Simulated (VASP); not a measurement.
The system is SrAlSi.

```xyz
3
Lattice="4.2498 0.0000 0.0000 -2.1249 3.6804 0.0000 0.0000 0.0000 4.7795" Properties=species:S:1:pos:R:3 pbc="T T T"
Sr    0.0000    0.0000    0.0000
Al    2.1249    1.2268    2.3897
Si    0.0000    2.4536    2.3897
```

Measurements of this composition are mostly on another form, of space group No. 191.

```yaml
Program: VASP 6.6.1
Task: relaxation of cell and atoms
Functional: LDA
Potentials_or_basis: VASP PAW LDA potentials, release 64 (Sr_sv, Al, Si)
Cutoff: 600 eV
k_mesh: 12 × 12 × 8
Occupations: methfessel-paxton, width 0.1 eV
Spin: no spin polarisation
```

At the start: pressure -2.9 GPa; volume 24.92 Å³/atom.

Q: Where does the relaxation end?

A: Over 5 steps the energy falls by 14.9 meV/atom and the volume is 23.42 Å³/atom (-6.0 %); space group P-6m2 (No. 187, to 0.05 Å).

Step by step:
| step | energy change (eV) | largest force (eV/Å) | pressure (GPa) | volume (Å³) |
| --- | --- | --- | --- | --- |
| 1 | 0.0000 | 0.0000 | -2.85 | 74.76 |
| 2 | -0.0348 | 0.0000 | 0.84 | 70.06 |
| 3 | -0.0366 | 0.0000 | 0.10 | 70.87 |
| 4 | -0.0429 | 0.0000 | 0.06 | 70.56 |
| 5 | -0.0447 | 0.0000 | 0.03 | 70.27 |

Final structure:
```
Sr Al Si
1.0
     4.20770    0.00000    0.00000
    -2.10385    3.64398    0.00000
     0.00000    0.00000    4.58271
Sr Al Si
1 1 1
Cartesian
  0.0000 0.0000 0.0000
  2.1039 1.2147 2.2914
  0.0000 2.4293 2.2914
```

The LDA cell relaxation behind this (3 atoms in its input) needed 3.4 min of wall time on one MPI rank of Intel Xeon Platinum 8259CL (Skylake/Cascade Lake). The command was `mpirun -np 1 vasp_std > vasp.out`. The host was shared with other jobs.
